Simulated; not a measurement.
# Fe (P-1): spiral energies by the generalised Bloch theorem

The source of the geometry is a structure from the Materials Project; atoms and cell stay fixed.

Settings: PBEsol, 11×12×6 k mesh, Fermi–Dirac smearing of 0.05 eV. PAW means the program on its default frozen-core files; LAPW is all-electron LAPW. Site moments are integrated in spheres about the atoms, whose radii differ between the methods.

Input of the first run:

```yaml
crystal:
  lattice:
    - [2.4153734936, 0.0, 0.0]
    - [1.2012560615, 2.3586740141, 0.0]
    - [0.0072576999, -0.0001609533, 4.2730867543]
  atoms:
    - { symbol: Fe, position: [0.86300463, 0.77051534, 0.7500009], spin: 2.5, spin_axis: [1.0, 0.0, 0.0] }
    - { symbol: Fe, position: [0.13699537, 0.22948466, 0.2499991], spin: 2.5, spin_axis: [1.0, 0.0, 0.0] }
magnetization:
  noncollinear: true
  spin_spiral: { q: [0.0, 0.0, 0.0] }
kpoints:
  mp_grid: { grid: [11, 12, 6] }
scf:
  occupations: { method: fermi_dirac, width: 0.05 }
  lower_state_search: "off"
hamiltonian:
  xc: pbesol
  pseudopotentials: { kind: paw }
output:
  eigenvalues: false
```

Command: `dft run input.yaml --threads 2 --pin off --max-ram 5120MiB --backend cpu --events-out ev --progress --plain --runs-dir out`

The input for «spiral at 1 of the way from Γ to Y» by LAPW differs from it in these lines, output keys apart:

```diff
-  spin_spiral: { q: [0.0, 0.0, 0.0] }
+  spin_spiral: { q: [0.0, 0.5, 0.0] }
-  pseudopotentials: { kind: paw }
+  pseudopotentials: { kind: all_electron, lapw: { basis_error: 0.001 } }
```

Flat spirals without spin–orbit coupling: moments start in the xy plane and turn about z by q·R from cell to cell, and their directions inside a cell are free. q runs from Γ to Y = (0.000, 0.500, 0.000) in reciprocal cell vectors. Energies count from each method's run at q = 0. Each q is a vector of the k mesh, and the mesh is shifted by q/2 where needed, so that both spin components are sampled on the same points as at q = 0. In the program a GGA is taken by the program's default for non-collinear spins.

```csv
fraction of Γ–Y,q (1/Å),ΔF PAW (meV/cell),ΔF LAPW (meV/cell),"largest moment, PAW (μB)"
0.000,0.000,0.0,0.0,?
0.167,0.222,-19.5,-19.6,2.51
0.333,0.444,-35.8,–,?
0.500,0.666,-39.2,–,2.33
0.667,0.888,-18.3,–,2.23
0.833,1.110,+7.5,–,2.12
1.000,1.332,+21.5,+20.6,2.02
```

Task: Give the missing entry: row "0.333", column "largest moment, PAW (μB)".

Result: 2.43.

Task: What belongs in the row "0.000", column "largest moment, PAW (μB)"?

Result: 2.54.

The lowest point lies at 0.500 of the way, 39.2 meV/cell under q = 0, so a modulated state wins along this line.

Task: A further pair of PAW runs: spiral at 0.5 of the way from Γ to Y, locally collinear functional, against the same at q = 0. What is the energy difference?

Result: -28.2 meV/cell, with a largest moment of 2.32 μB.

The PAW files were made with PBE; the program remakes their cores once for the run's functional and then keeps them frozen. The runs typed with the search for lower states off end where their start leads. The magnetic state is the one that this cell and start allow. It needn't be the compound's measured order, which may need a larger cell or be absent.

Timing: 12 timed runs behind this (inputs of 2 atoms) needed 67 s to 17 min of wall time each (median 2.2 min), on 2 threads of Intel Xeon Platinum 8259CL (Skylake/Cascade Lake). The hosts were shared, and the program was a development build.
